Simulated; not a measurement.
**GaAs: an elastic constant from a strain scan**

The calculation used DFT PBE, scalar-relativistic, plane waves, PAW. Cutoff 420 eV, Γ-centred 10×10×10 k-points, Gaussian smearing of 0.03 eV. No spin polarisation. Energies are free energies at this smearing, counted from the undisturbed cell; pressure is positive in compression.

The undisturbed cell (relaxed at this level):

```xyz
2
Lattice="0.0000 2.8727 2.8727 2.8727 0.0000 2.8727 2.8727 2.8727 0.0000" Properties=species:S:1:pos:R:3 pbc="T T T"
Ga    0.0000    0.0000    0.0000
As    4.3090    4.3090    4.3090
```

The cell is strained by ε times the Voigt pattern (1, -1, 0, 0, 0, 0) (xx, yy, zz, yz, xz, xy; engineering shear) with fractional coordinates fixed. The cell holds 2 atoms in V0 = 47.41 Å³. The stress column is τ = (1/V0) dE/dε, got from the stress tensor σ (compression positive) at each point as −det(1 + εP) σ : P(1 + εP)⁻¹, with P the pattern as a tensor.

| ε | ΔE (meV/atom) | τ (GPa) |
| --- | --- | --- |
| -0.1312 | 142.466 | -13.946 |
| -0.1125 | 105.742 | -12.434 |
| -0.0937 | 73.817 | -10.503 |
| -0.0750 | 47.519 | -8.493 |
| -0.0562 | 26.784 | -6.408 |
| -0.0375 | 11.975 | -4.292 |
| -0.0187 | 2.992 | -2.162 |
| 0.0000 | 0.000 | 0.000 |
| 0.0187 | 2.992 | 2.162 |
| 0.0375 | 11.975 | 4.292 |
| 0.0562 | 26.784 | 6.408 |
| 0.0750 | 47.519 | 8.493 |
| 0.0937 | 73.817 | 10.503 |
| 0.1125 | 105.742 | 12.434 |
| 0.1312 | 142.466 | 13.946 |
| 0.1500 | ? | ? |

Task: Which combination of elastic constants does this scan measure, and how large is it?

Result: For small ε, τ = τ0 + Kε with K = pᵀCp, which for this pattern is 2(C11 − C12) in the cubic axes. The parabola through τ at ε = -0.0187, 0 and 0.0187 has slope K = 116 GPa at zero. The energies per cell, E = NΔE, of the same two points give K = 2[E(ε₊)/ε₊ − E(ε₋)/ε₋]/[(ε₊ − ε₋)V0] = 116 GPa, in agreement.

Task: Predict the withheld row at ε = 0.1500 from the harmonic law, and compare.

Result: ΔE = V0(τ0 ε + Kε²/2)/N = 192.443 meV/atom and τ = 17.34 GPa. The calculation gives 182.830 meV/atom and 15.00 GPa: the energy lies 5 % below the harmonic value.

The gap closes along the scan, which can put kinks into the curve.

Timing: 9 of the runs behind this (PBE single point; inputs of 2 atoms) took 2.8 to 12 s of wall time each (median 8.4 s), on one thread of Intel Xeon Platinum 8375C (Ice Lake). Launch command: `dft run input.yaml --threads 1 --pin off --max-ram 2560MiB --backend cpu --events-out ev --progress --plain --runs-dir out`. The hosts were shared, so the times are rough. The program was a development build.
